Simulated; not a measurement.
Straining InRh

Theory: DFT r2SCAN, scalar-relativistic, plane waves, PAW. (500 eV cutoff, 14×14×14 k-mesh, Gaussian smearing of 0.10 eV, no spin polarisation)

Reference structure (relaxed):

```xyz
2
Lattice="3.2043 0.0000 0.0000 0.0000 3.2043 0.0000 0.0000 0.0000 3.2043" Properties=species:S:1:pos:R:3 pbc="T T T"
In    1.6021    1.6021    1.6021
Rh    0.0000    0.0000    0.0000
```

Deformation: all cell vectors scaled alike, the atoms relaxed, all within the symmetry that the strain leaves. Energies are extrapolated to zero smearing.

```csv
strain (%),ΔE (meV/atom),a (Å),b (Å),c (Å)
-6.0,363.7,3.012,3.012,3.012
-4.0,148.3,3.076,3.076,3.076
-2.0,34.0,3.140,3.140,3.140
+0.0,0.0,3.204,3.204,3.204
+2.0,29.4,3.268,3.268,3.268
+4.0,108.2,3.332,3.332,3.332
+6.0,224.7,3.397,3.397,3.397
```

**Question.** What stiffness (1/V) d²E/dε² at zero strain does a cubic fit over all points give?

**Answer.** A cubic fit gives (1/V) d²E/dε² = 1595 GPa at zero strain (nine times the bulk modulus at fixed shape).

Cost: 7 of the runs behind this (r2SCAN single point; inputs of 2 atoms) took 4.4 to 7.3 s of wall time each (median 4.5 s), on one thread (processor not recorded). The program was a development build.
